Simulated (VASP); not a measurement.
# SrGa4 (I4/mmm) in VASP: single point with PBE

Aim: the single point of SrGa4 with PBE.

Everything below comes from runs of VASP 6.6.1. Logs are shortened: lines on timing, memory, paths and dates and some standing lists are left out, and cuts for length are marked.

## (1) The crystal as given

The structure is tetragonal, space group I4/mmm (No. 139). The conventional cell has a = 4.448 Å, b = 4.448 Å, c = 10.622 Å, α = 90.00°, β = 90.00°, γ = 90.00°. Sr (site symmetry 4/mmm) is surrounded by 16 Ga at 3.39 to 3.46 Å. Ga (site symmetry 4mm) has 5 Ga at 2.51 to 2.63 Å as nearest neighbours. Around Ga (site symmetry -4m2) lie 4 Ga at 2.63 Å.

The cell comes from a database or a generator and needn't be the stable form of this composition.

## (2) Single point, PBE

INCAR reads:

```
SYSTEM = SrGa4
PREC = Accurate ; ENCUT = 520
EDIFF = 1E-6 ; ISMEAR = 0
SIGMA = 0.1 ; LREAL = .FALSE.
LASPH = .TRUE. ; NELM = 100
ALGO = Fast ; ISIF = 2
LWAVE = .FALSE. ; LCHARG = .FALSE.
GGA = PE ; NBANDS = 39
```

KPOINTS reads:

```
regular mesh
0
G
  6 6 6
  0 0 0
```

POSCAR reads:

```
SrGa4
1.0
   -2.2241463700      2.2241463700      5.3111586600
    2.2241463700     -2.2241463700      5.3111586600
    2.2241463700      2.2241463700     -5.3111586600
Sr Ga
1 4
Direct
    0.0000000000      0.0000000000      0.0000000000
    0.6183366800      0.6183366800      0.0000000000
    0.7500000000      0.2500000000      0.5000000000
    0.2500000000      0.7500000000      0.5000000000
    0.3816633500      0.3816633500      0.0000000000
```

Potentials or basis: VASP PAW PBE potentials, release 64 (Sr_sv, Ga_d).

On the command line:

```
cat potpaw_PBE.64/Sr_sv/POTCAR potpaw_PBE.64/Ga_d/POTCAR > POTCAR
mpirun -np 1 vasp_std > vasp.out
```

OUTCAR:

```text
SYSTEM = SrGa4
   PREC = Accurate
   ENCUT = 520
   EDIFF = 1E-6
   ISMEAR = 0
   LREAL = .FALSE.
   LASPH = .TRUE.
   NELM = 100
   ISIF = 2
   GGA = PE

 ion  position               nearest neighbor table
   1  0.000  0.000  0.000-   5 3.39   5 3.39   5 3.39   5 3.39   2 3.39   2 3.39   2 3.39   2 3.39
                             4 3.46   4 3.46   3 3.46   3 3.46   3 3.46   4 3.46   4 3.46   3 3.46
   2  0.618  0.618  0.000-   5 2.51   3 2.63   4 2.63   3 2.63   4 2.63   1 3.39   1 3.39   1 3.39
                             1 3.39
   3  0.750  0.250  0.500-   2 2.63   2 2.63   5 2.63   5 2.63   1 3.46   1 3.46   1 3.46   1 3.46

   4  0.250  0.750  0.500-   2 2.63   2 2.63   5 2.63   5 2.63   1 3.46   1 3.46   1 3.46   1 3.46

   5  0.382  0.382  0.000-   2 2.51   3 2.63   4 2.63   4 2.63   3 2.63   1 3.39   1 3.39   1 3.39
                             1 3.39

  LATTYP: Found a body centered tetragonal cell.
 ALAT       =     4.4482927400
 C/A-ratio  =     2.3879537478

  Lattice vectors:

 A1 = (  -2.2241463700,   2.2241463700,   5.3111586600)
 A2 = (   2.2241463700,  -2.2241463700,   5.3111586600)
 A3 = (   2.2241463700,   2.2241463700,  -5.3111586600)

Analysis of symmetry for initial positions (statically):
=====================================================================
 Subroutine PRICEL returns:
 Original cell was already a primitive cell.

 Routine SETGRP: Setting up the symmetry group for a
 body centered tetragonal supercell.

 Subroutine GETGRP returns: Found 16 space group operations
 (whereof 16 operations were pure point group operations)
 out of a pool of 16 trial point group operations.

The static configuration has the point symmetry D_4h.

Analysis of symmetry for dynamics (positions and initial velocities):
=====================================================================
 Subroutine PRICEL returns:
 Original cell was already a primitive cell.

 Routine SETGRP: Setting up the symmetry group for a
 body centered tetragonal supercell.

 Subroutine GETGRP returns: Found 16 space group operations
 (whereof 16 operations were pure point group operations)
 out of a pool of 16 trial point group operations.

The dynamic configuration has the point symmetry D_4h.

 Subroutine INISYM returns: Found 16 space group operations
 (whereof 16 operations are pure point group operations),
 and found     1 'primitive' translations

----------------------------------------------------------------------------------------

                                     Primitive cell

  volume of cell :     105.0935

  direct lattice vectors                    reciprocal lattice vectors
    -2.224146370  2.224146370  5.311158660     0.000000000  0.224805349  0.094141417
     2.224146370 -2.224146370  5.311158660     0.224805349  0.000000000  0.094141417
     2.224146370  2.224146370 -5.311158660     0.224805349  0.224805349  0.000000000

  length of vectors
     6.172686649  6.172686649  6.172686649     0.243721257  0.243721257  0.317922773

  position of ions in fractional coordinates (direct lattice)
     0.000000000  0.000000000  0.000000000
     0.618336680  0.618336680  0.000000000
     0.750000000  0.250000000  0.500000000
     0.250000000  0.750000000  0.500000000
     0.381663350  0.381663350  0.000000000

  ion indices of the primitive-cell ions
   primitive index   ion index
                 1           1
                 2           2
                 3           3
                 4           4
                 5           5

----------------------------------------------------------------------------------------

 KPOINTS: regular mesh

Automatic generation of k-mesh.
 Grid dimensions read from file:
 generate k-points for:    6    6    6

 Generating k-lattice:

  Cartesian coordinates                     Fractional coordinates (reciprocal lattice)
     0.000000000  0.037467558  0.015690236     0.166666667  0.000000000  0.000000000
     0.037467558  0.000000000  0.015690236     0.000000000  0.166666667  0.000000000
     0.037467558  0.037467558  0.000000000     0.000000000  0.000000000  0.166666667

  Length of vectors
     0.040620209  0.040620209  0.052987129

  Shift w.r.t. Gamma in fractional coordinates (k-lattice)
     0.000000000  0.000000000  0.000000000

 Subroutine IBZKPT returns following result:
 ===========================================

 Found     30 irreducible k-points:

 Following reciprocal coordinates:
            Coordinates               Weight
  0.000000  0.000000  0.000000      1.000000
  0.166667 -0.000000  0.000000      8.000000
  0.333333 -0.000000  0.000000      8.000000
  0.500000 -0.000000  0.000000      4.000000
  0.166667  0.166667  0.000000      8.000000
  0.333333  0.166667  0.000000     16.000000
[... 16 lines left out ...]
 -0.333333 -0.333333  0.166667      8.000000
 -0.166667 -0.333333  0.166667      8.000000
 [... further k-points ...]
   k-points           NKPTS =     30   k-points in BZ     NKDIM =     30   number of bands    NBANDS=     39
   number of dos      NEDOS =    301   number of ions     NIONS =      5
   total plane-waves  NPLWV = 110592
   dimension x,y,z NGX =    48 NGY =   48 NGZ =   48
   dimension x,y,z NGXF=    96 NGYF=   96 NGZF=   96
   ions per type =               1   4
   NGX,Y,Z   is equivalent  to a cutoff of  12.93, 12.93, 12.93 a.u.
   NGXF,Y,Z  is equivalent  to a cutoff of  25.86, 25.86, 25.86 a.u.
 SYSTEM =  SrGa4
   PREC   = accura    normal or accurate (medium, high low for compatibility)
   ISTART =      0    job   : 0-new  1-cont  2-samecut
   ICHARG =      2    charge: 1-file 2-atom 10-const
   ISPIN  =      1    spin polarized calculation?
   LNONCOLLINEAR =      F non collinear calculations
   LSORBIT =      F    spin-orbit coupling
   LASPH  =      T    aspherical Exc in radial PAW
   ENCUT  =  520.0 eV  38.22 Ry    6.18 a.u.  11.48 11.48 11.48*2*pi/ulx,y,z
   NELM   =    100;   NELMIN=  2; NELMDL= -5     # of ELM steps
   EDIFF  = 0.1E-05   stopping-criterion for ELM
[... 8 lines left out ...]
   TEBEG  =    0.0;   TEEND  =   0.0 temperature during run
   PSTRESS=    0.0 pullay stress
   NELECT =      62.0000    total number of electrons
   NUPDOWN=      -1.0000    fix difference up-down
   EMIN   =  10.00;   EMAX   =-10.00  energy-range for DOS
   EFERMI =   0.00;   METHOD = LEGACY
   ISMEAR =     0;   SIGMA  =   0.10  broadening in eV -4-tet -1-fermi 0-gaus
   EFERMI_NEDOS =   21; number of points for ismear=-14 and -15
   IALGO  =     68    algorithm
   IMIX   =      4    mixing-type and parameters
     AMIX     =   0.40;   BMIX     =  1.00
     AMIX_MAG =   1.60;   BMIX_MAG =  1.00
  volume/ion in A,a.u.               =      21.02       141.84
  Fermi-wavevector in a.u.,A,eV,Ry     =   1.373030  2.594651 25.649862  1.885212
  Thomas-Fermi vector in A             =   2.498584
   LORBIT       =      0    0 simple, 1 ext, 2 COOP (PROOUT), +10 PAW based schemes
   GGA     = PE    functional components
   LHFCALC =     F    Hartree Fock is set to
   AEXX    =    0.0000 exact exchange contribution
   IVDW    =     0    specifies the selected vdW correction
   LEPSILON=     F    determine dielectric tensor
   LRPA    =     F    only Hartree local field effects (RPA)
 non-spin polarized calculation
 RMM-DIIS sequential band-by-band and
 Gauss-broadening in eV      SIGMA  =   0.10
  energy-cutoff  :      520.00
  volume of cell :      105.09
 maximum number of plane-waves:      2857
 NGX is ok and might be reduce to    48
   NGX = 23   NGY = 23   NGZ = 23

 number of electron      61.9999998 magnetization

 Free energy of the ion-electron system (eV)
  ---------------------------------------------------
  ext. energy  EPLUGINS =         0.00000000
  ---------------------------------------------------
  free energy    TOTEN  =       -15.31962460 eV

  energy without entropy =      -15.31380001  energy(sigma->0) =      -15.31671231

 E-fermi :   5.2101     XC(G=0): -10.4836

 val. band max:        5.1288964966   @ k =   0.5000   0.5000   0.3333
 cond. band min:       5.2147996780   @ k =  -0.3333  -0.3333   0.1667
 fundamental gap:      0.0859031813
 Fermi energy:         5.2101244489

 k-point     1 :       0.0000    0.0000    0.0000
  band No.  band energies     occupation
      1     -30.5450      2.00000
      2     -12.6526      2.00000
      3     -12.5611      2.00000
      4     -12.5611      2.00000
      5     -10.0176      2.00000
      6     -10.0132      2.00000
[... 31 lines left out ...]
     38      10.4536      0.00000
     39      10.6876      0.00000

 k-point     2 :       0.1667   -0.0000    0.0000
  band No.  band energies     occupation
      1     -30.5442      2.00000
      2     -12.6507      2.00000
      3     -12.5878      2.00000
      4     -12.5597      2.00000
      5     -10.0230      2.00000
      6     -10.0001      2.00000
[... 31 lines left out ...]
     38       9.7667      0.00000
     39      10.0288      0.00000

 k-point     3 :       0.3333   -0.0000    0.0000
  band No.  band energies     occupation
      1     -30.5425      2.00000
      2     -12.6484      2.00000
      3     -12.6381      2.00000
      4     -12.5567      2.00000
      5     -10.0182      2.00000
      6      -9.9809      2.00000
[... 31 lines left out ...]
     38       9.9648      0.00000
     39      10.1871      0.00000

 k-point     4 :       0.5000   -0.0000    0.0000
  band No.  band energies     occupation
      1     -30.5417      2.00000
      2     -12.6664      2.00000
      3     -12.6434      2.00000
      4     -12.5552      2.00000
      5     -10.0023      2.00000
      6     -10.0003      2.00000
[... 31 lines left out ...]
     38      10.1451      0.00000
     39      10.6344      0.00000
[... 754 lines left out ...]
     38       9.5860      0.00000
     39       9.7539      0.00000

 k-point    23 :      -0.3333   -0.3333    0.1667
  band No.  band energies     occupation
      1     -30.5433      2.00000
      2     -12.6584      2.00000
      3     -12.5869      2.00000
      4     -12.5817      2.00000
      5     -10.0323      2.00000
      6      -9.9785      2.00000
[... 31 lines left out ...]
     38       9.4191      0.00000
     39       9.9492      0.00000

 k-point    24 :      -0.1667   -0.3333    0.1667
  band No.  band energies     occupation
      1     -30.5441      2.00000
      2     -12.6587      2.00000
      3     -12.5870      2.00000
      4     -12.5592      2.00000
      5     -10.0250      2.00000
      6      -9.9943      2.00000
[... 31 lines left out ...]
     38       9.2533      0.00000
     39      10.0995      0.00000

 [... further k-points ...]

------------------------ aborting loop because EDIFF is reached ----------------------------------------

  FORCE on cell =-STRESS in cart. coord.  units (eV):
  Direction    XX          YY          ZZ          XY          YZ          ZX
  --------------------------------------------------------------------------------------
  -------------------------------------------------------------------------------------
  Total        1.2365104      1.2365104      1.7597194      0.0000000      0.0000000     -0.0000000
  in kB       18.8509121     18.8509121     26.8273649      0.0000000      0.0000000     -0.0000000
  external PRESSURE =      21.5097297 kB  Pullay stress =       0.0000000 kB

 VOLUME and BASIS-vectors are now :
 -----------------------------------------------------------------------------
  energy-cutoff  :      520.00
  volume of cell :      105.09
      direct lattice vectors                 reciprocal lattice vectors
    -2.224146370  2.224146370  5.311158660     0.000000000  0.224805349  0.094141417
     2.224146370 -2.224146370  5.311158660     0.224805349  0.000000000  0.094141417
     2.224146370  2.224146370 -5.311158660     0.224805349  0.224805349  0.000000000

 POSITION                                       TOTAL-FORCE (eV/Angst)
 -----------------------------------------------------------------------------------
      0.00000      0.00000      0.00000         0.000000      0.000000      0.000000
      0.00000      0.00000      6.56817         0.000000      0.000000     -0.032077
     -0.00000      2.22415      2.65558         0.000000      0.000000      0.000000
      2.22415     -0.00000      2.65558         0.000000      0.000000      0.000000
      0.00000      0.00000      4.05415        -0.000000     -0.000000      0.032077
 -----------------------------------------------------------------------------------
    total drift:                               -0.000000     -0.000000     -0.000079

  FREE ENERGIE OF THE ION-ELECTRON SYSTEM (eV)
  ---------------------------------------------------
  free  energy   TOTEN  =       -15.3196245991 eV

  energy  without entropy=      -15.3138000122  energy(sigma->0) =      -15.31671231
```

Run time: 3.6 min. Hardware: 1 thread of Intel Xeon Platinum 8559C (Emerald Rapids), shared host; peak memory 0.37 GiB.

Results:

```
Free energy            : -15.3196 eV
Pressure               : 2.2 GPa
Largest force          : 0.032 eV/Å
Band gap on the k mesh : none (metal or under the smearing width)
```

Forces on the atoms (eV/Å):
```
Sr   0.000  0.000  0.000
Ga   0.000  0.000 -0.032
Ga   0.000  0.000  0.000
Ga   0.000  0.000  0.000
Ga   0.000  0.000  0.032
```
